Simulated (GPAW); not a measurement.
**Fitting the PBEsol energy curve of Ti3Sn**

```cif
data_structure
_symmetry_space_group_name_H-M 'P 1'
_symmetry_Int_Tables_number 1
_cell_length_a 4.1569
_cell_length_b 4.1569
_cell_length_c 4.1569
_cell_angle_alpha 90.000
_cell_angle_beta 90.000
_cell_angle_gamma 90.000
_cell_volume 71.83
loop_
_atom_site_label
_atom_site_type_symbol
_atom_site_fract_x
_atom_site_fract_y
_atom_site_fract_z
_atom_site_occupancy
Sn1 Sn 0.00000 0.00000 0.00000 1
Ti1 Ti 0.00000 0.50000 0.50000 1
Ti2 Ti 0.50000 0.00000 0.50000 1
Ti3 Ti 0.50000 0.50000 0.00000 1
```

Measurements of this composition are mostly on another form, of space group No. 194.

The cell was scaled at fixed shape and fractions and run with GPAW, PAW data sets generated for this functional, cutoff 600 eV; PBEsol, k mesh 7 × 7 × 7 on the cell of 4 atoms, fermi-dirac occupations of 0.05 eV, no spin polarisation, no spin-orbit coupling. Energies are those that the program minimises, any entropy of the smearing included. For a metal such a mesh isn't converged to the digits shown.

```tsv
V (Å³/atom)	energy over the lowest row (meV/atom)
16.8805	6.73
17.2397	0.35
17.5988	0.00
17.9580	5.11
18.3172	15.10
18.6763	?
19.0355	47.97
```

Task: Fit the third-order Birch-Murnaghan form, give V0, B0 and B′, and predict the energy left open.

Result: With y = (V0/V)^(2/3), E = E0 + (9 V0 B0/16) [(y - 1)³ B′ + (y - 1)² (6 - 4y)]. Least squares through the rows shown give V0 = 17.4394 Å³/atom, E0 = -0.55 meV, B0 = 123.3 GPa (1 eV/Å³ = 160.218 GPa) and B′ = 4.02, with a largest miss of 0.01 meV. At V = 18.6763 the form with these constants gives 29.54 meV; the run gave 29.55 meV an atom.

Time and hardware: the PBEsol equation of state behind this (4 atoms in its input) took 5.1 min of wall time on one thread of Arm Neoverse V1. The host was shared, so the time is rough.
